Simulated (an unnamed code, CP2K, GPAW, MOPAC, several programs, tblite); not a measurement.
**What each method gives for CsCaBr3 (Pm-3m)**

CsCaBr3 (Pm-3m) from a database structure, relaxed with r2SCAN in the unnamed code, was computed with several methods. The symmetry is Pm-3m (No. 221, cubic); a = 5.707 Å in the conventional setting, 37.17 Å³ an atom. Cs is surrounded by 12 Br at 4.04 Å; Ca is surrounded by 6 Br at 2.85 Å; Br is surrounded by 2 Ca at 2.85 Å and 4 Cs at 4.04 Å. Calculated for a static, non-magnetic cell.

Space group Pm-3m (No. 221). a = 5.707 Å, b = 5.707 Å, c = 5.707 Å, α = 90.00°, β = 90.00°, γ = 90.00°
```tsv
atom	site	symmetry	x	y	z
Cs	1a	m-3m	0.0000	0.0000	0.0000
Ca	1b	m-3m	0.5000	0.5000	0.5000
Br	3c	4/mm.m	0.5000	0.0000	0.5000
```

Gaps and times are for a single point on this cell; volume and bulk modulus come from each method's own relaxation or energy curve at fixed shape. Times are rough, from shared hosts (Arm Neoverse V1), and each method has its own mesh and cell size. GFN1-xTB (tblite): levels, charges or heat of formation failed a check of plausibility, so no values are given. PM6 (MOPAC), PM7 (MOPAC), GFN1-xTB (tblite), GFN2-xTB (tblite) treat a cluster of cells at its zone centre, which samples few k points: where these miss a band edge, the gap comes out too large for that reason alone. Gaps from k meshes are read at a limited set of points (mesh, symmetry points, PBE's band edges), so each method's own least gap may be somewhat smaller. xTB and the PM methods were fitted mostly to molecules, and can miss a solid's gap by electronvolts. Minimal bases can be far off for gaps. GLLB-SC's gap includes the derivative discontinuity. d marks a direct gap, i an indirect one (no mark: not told apart), a dash a value that wasn't computed or didn't pass its checks.

```csv
method,kind,gap (eV),own volume (Å³/atom),bulk modulus (GPa),atoms computed,processor time
"light PBE (260 eV, its own mesh)",light plane-wave,4.50 i,–,–,5,1.4 s
GFN1-xTB (tblite),tight binding,–,–,–,40,–
PM7 (MOPAC),semi-empirical,6.58,–,–,40,–
GFN2-xTB (tblite),tight binding,4.93,–,–,40,–
PM6 (MOPAC),semi-empirical,6.99,–,–,40,–
PBE,semilocal,4.48 i,38.34,20,5,4.9 s
PBE/SZV (CP2K),small basis,3.41 i,–,–,5,–
r2SCAN,semilocal,5.20 i,37.17,22,5,12 s
PBE/DZVP (CP2K),small basis,4.51 i,38.56,20,5,–
GLLB-SC (GPAW),model potential,8.10,–,–,5,–
```

Against r2SCAN (5.20 eV) the nearest gap at the points sampled is that of GFN2-xTB (tblite) (-0.27 eV) and the farthest that of GLLB-SC (GPAW) (+2.90 eV). r2SCAN is only a yardstick of convenience: semilocal gaps usually lie below measured ones, which GLLB-SC and hybrids aim to mend.

Volumes against r2SCAN's: PBE +3.1 %, PBE/DZVP (CP2K) +3.7 %.

Spin-orbit coupling is left out.
